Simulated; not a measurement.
**SnAu: how the plane-wave cutoff moves the results**

These are results of DFT PBE, scalar-relativistic, plane waves, PAW, not measurements.

```yaml
crystal:
  lattice:
    - [4.31400, 0.00000, 0.00000]
    - [-2.15700, 3.73603, 0.00000]
    - [0.00000, 0.00000, 5.51200]
  atoms:
    - { symbol: Sn, position: [0.33333, 0.66667, 0.25000] }
    - { symbol: Sn, position: [0.66667, 0.33333, 0.75000] }
    - { symbol: Au, position: [0.00000, 0.00000, 0.00000] }
    - { symbol: Au, position: [0.00000, 0.00000, 0.50000] }
```

```json
{
  "Γ-centred k-mesh": "12×12×8",
  "occupation rule": "Gaussian smearing, 0.1 eV",
  "spin treatment": "unpolarised",
  "valence charge of the PAW sets": "Sn 14, Au 19"
}
```

The atoms stay fixed while the plane-wave cutoff is varied. ΔE is the energy extrapolated to zero smearing, less that of the reference run (850 eV). The cell isn't necessarily relaxed at this level. Spin–orbit coupling is left out. Pressure is positive in compression and holds a correction for the finite cutoff (Pulay stress).

Times are rough; the reference took 24 s on 1 thread of Intel(R) Xeon(R) 6975P-C (Granite Rapids), with other jobs on the host, peak memory 0.92 GiB.

(1) Tried: 150, 200, 250, 300, 350, 380, 420, 460, 520, 600, 700, 850 eV. From which plane-wave cutoff on does the energy per atom stay within 100, 10 and 1 meV of the reference?

## Answers

(1) 300 for 100 meV, 350 for 10 meV, 460 for 1 meV. The reference itself isn't shown to be converged.

```tsv
cutoff (eV)	ΔE (meV/atom)	P (GPa)	plane waves at Γ	wall time (s)
150	45566	3.54	377	3
200	7374	1.79	565	3.9
250	934	9.56	795	4.1
300	76.7	7.07	1023	5.4
350	6.15	6.68	1337	7
380	3.03	6.66	1457	7.1
420	1.61	6.63	1753	11
460	0.68	6.62	1993	10
520	0.23	6.62	2337	12
600	0.12	6.62	2957	14
700	0.05	6.62	3731	16
850	0.00	6.62	4989	24
```